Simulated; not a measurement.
How settings move the G0W0 gap of HgBr (I4/mmm)

HgBr (started from an entry of an open crystallographic database), relaxed with r2SCAN+rVV10; one-shot G0W0 without spin-orbit coupling. The values are computed, spin-unpolarised, and not measurements.

```xyz
4
Lattice="-2.3029 2.3029 5.6305 2.3029 -2.3029 5.6305 2.3029 2.3029 -5.6305" Properties=species:S:1:pos:R:3 pbc="T T T"
Hg    0.0000    0.0000    1.2889
Hg    0.0000    0.0000    9.9720
Br    0.0000    0.0000    3.8738
Br    0.0000    0.0000    7.3871
```

Gaps are read over the mesh points alone. G0W0 here is at a finite number of bands, screening cutoff and k mesh, not at the basis limit.

| start | potentials | frequency model | mesh | empty bands | screening cutoff (eV) | Kohn-Sham gap (eV) | G0W0 gap (eV) |
| --- | --- | --- | --- | --- | --- | --- | --- |
| r2SCAN | PAW | contour deformation | 4×4×4 | 271 | 100 | 2.31 | 3.38 |
| r2SCAN | PAW | contour deformation | 4×4×4 | 654 | 180 | 2.31 | 3.40 |
| r2SCAN | PAW | contour deformation | 4×4×4 | 1270 | 260 | 2.31 | 3.41 |
| HSE06 | PAW | contour deformation | 4×4×4 | 654 | 180 | 2.86 | 3.63 |
| PBE | PAW | contour deformation | 4×4×4 | 654 | 180 | 1.98 | 3.15 |
| PBE0 | PAW | contour deformation | 4×4×4 | 654 | 180 | 3.53 | 3.82 |
| r2SCAN | PAW | Godby-Needs pole | 4×4×4 | 654 | 180 | 2.31 | 3.43 |
| r2SCAN | PAW | contour deformation | 6×6×6 | 194 | 80 | 2.22 | 3.25 |
| r2SCAN | norm-conserving | contour deformation | 4×4×4 | 654 | 180 | 2.30 | 3.38 |

The quasiparticle gap on this mesh is 3.41 eV (N to Γ–M (0.50 of the way from Γ)), against 2.31 eV from r2SCAN: +1.10 eV. Renormalisation factors Z lie between 0.74 and 0.82.

Raising bands and cutoff together moves the gap by +0.02 eV (100 to 180 eV), then +0.01 eV (180 to 260 eV); the last step is small, which bounds nothing strictly. Starting from HSE06 (2.86 eV against r2SCAN's 2.31 eV) gives 3.63 eV, +0.23 eV from G0W0@r2SCAN at the same screening cutoff. Starting from PBE (1.98 eV against r2SCAN's 2.31 eV) gives 3.15 eV, -0.25 eV from G0W0@r2SCAN at the same screening cutoff. Starting from PBE0 (3.53 eV against r2SCAN's 2.31 eV) gives 3.82 eV, +0.42 eV from G0W0@r2SCAN at the same screening cutoff. The Godby-Needs plasmon pole differs from contour deformation by +0.03 eV. Norm-conserving potentials (wave cutoff 980 eV against 500 eV) shift the quasiparticle gap by -0.02 eV and the r2SCAN gap by -0.01 eV. r2SCAN runs take a wave cutoff of 500 eV.

With a shallow d shell on the cation, G0W0 converges slowly in bands and cutoff, so these values are in doubt.

Timing: 9 timed runs behind this (inputs of 4 atoms) took 21 s to 1.8 min of wall time each (median 72 s), on one NVIDIA H100 GPU, with 2 threads of AMD EPYC 7R13 (Zen 3). The hosts were shared with other jobs. The program was a development build.
